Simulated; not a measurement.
# TiSi: energy along a strain

TiSi, Cmmm, a = 3.639 Å, b = 4.205 Å, c = 3.818 Å. The structure is a Materials Project entry; whether it is the stable form wasn't checked. The program: PBE, PAW, 420 eV, Γ-centred 16×22×22 mesh on 2 atoms, Gaussian smearing 0.15 eV; no spin polarisation. Cell vectors (Å): 3.818 0.000 0.000; 0.000 1.819 2.103; 0.000 -1.819 2.103. The cell is strained by x per cent times the pattern (1 -1 0 0 0 0) in the order xx yy zz yz xz xy (engineering shears), with fractional coordinates held. y is the free energy over the start, V0 = 14.606 Å³/atom.

```
x (%) y (meV/atom)
-4.00             ?
-2.00          3.71
 0.00          0.00
 1.00          1.31
 3.00         10.08
 4.00         17.56
```

Question: Fit y = c1 x + c2 x² + c3 x³ to the other rows, get the stiffness along the pattern, and predict the missing energy.

Answer: Least squares on the rows shown. y = 0.25046 x + 1.0464 x² − 0.0029494 x³. The clamped-ion stiffness p·C·p = 2 × 10.46 eV × 160.2 / 14.606 Å³ = 230 GPa; c1 is there for the stress left in the start, which by itself gives a slope of 0.27 meV/atom per %. At x = -4.00 the fit asked for gives 15.93 meV/atom. The run gave 15.96 meV/atom, so the fit is 0.03 meV/atom too low, a small miss on the scale of the series. The form still works here, 33 % of the fitted range beyond its end.

Cost: 6 runs of about 2.5 core-minutes in all, on Arm Neoverse V2 (shared hosts).